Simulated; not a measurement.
**Calculated electric field gradients for TaNO**

The cell is a structure deposited in the COD whose atoms were relaxed with PBE, the cell held.

```cif
data_TaNO
_symmetry_space_group_name_H-M 'P2_1/c'
_symmetry_Int_Tables_number 14
_cell_length_a 4.9900
_cell_length_b 5.0500
_cell_length_c 5.2000
_cell_angle_alpha 90.000
_cell_angle_beta 99.800
_cell_angle_gamma 90.000
loop_
_atom_site_label
_atom_site_type_symbol
_atom_site_symmetry_multiplicity
_atom_site_Wyckoff_symbol
_atom_site_fract_x
_atom_site_fract_y
_atom_site_fract_z
Ta Ta 4 e 0.2938 0.0456 0.2159
N N 4 e 0.4428 0.7559 0.4798
O O 4 e 0.0621 0.3258 0.3467
```

One atom of each set is listed.

Computed with an electronic-structure code: DFT, PBE, plane waves and PAW (field gradients read without the response of the frozen cores, which leaves them typically 4 to 6 % off), scalar-relativistic, 420 eV cutoff, Γ-centred 5×5×5 k-points, Fermi–Dirac smearing 0.02 eV.

Conventions: |V_zz| ≥ |V_yy| ≥ |V_xx|, η = (V_xx − V_yy)/V_zz, C_Q = eQV_zz/h.

Ta-181: I = 7/2, Q = 3170 mb; ¹⁴N: I = 1, Q = 20.44 mb; ¹⁷O: I = 5/2, Q = -25.58 mb. Quadrupole moments are those of Pyykkö's year-2017 table.

```tsv
site	atoms	first shell	V_zz (10²¹ V/m²)	η	C_Q (MHz)
Ta	4	3 O at 2.02–2.16 Å, 4 N at 2.06–2.17 Å	-12.08	0.77	-926
N	4	4 Ta at 2.06–2.17 Å	1.15	0.48	0.568
O	4	3 Ta at 2.02–2.16 Å	-3.04	0.88	1.88
```

Without spin–orbit coupling the gradients at and beside Ta can be off by some per cent, at some sites by more.

The relaxation (6 steps) took 98 s of wall time (98 s of CPU time) and 0.62 GiB at its peak, on 1 thread of Intel Xeon Platinum 8175M CPU @ 2.50GHz (Skylake/Cascade Lake) (x86_64; 8 cores open to the job, memory cap 3.0 GiB, no GPU), a shared host with a load of 0.3 a core.
